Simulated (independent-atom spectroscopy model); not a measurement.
# X-ray fluorescence of NaAsS₂

Material: NaAsS₂, density 2.909 g/cm³ (from a cell in the Crystallography Open Database). Simulated primary fluorescence of a thick homogeneous sample (Sherman equation, xraylib cascade cross sections); no secondary enhancement or detector response. Only a fixed set of main lines is modelled (Kα, Kβ; from Sc Lℓ, Lη, Lα, Lβ1-4,6,15, Lγ1-3; from Gd Mα and Mβ, which are rough), and Siegbahn partners within 80 eV are merged at their weighted mean. Lines under 1 keV or 0.3 % are left out.

Conditions: 30 keV photons, incidence 30°, take-off 60° from the surface.

```csv
energy (keV),assignment,relative intensity,depth (μm)
10.532,"As Kα1,2",100.0,61
11.724,"As Kβ1,3",18.0,75
11.864,As Kβ2,0.68,76
```

The depth is the 1/e sampling depth of each line in this geometry.

No peak is listed for Na, S: its lines are not excited, lie outside the range or fall under the cut.
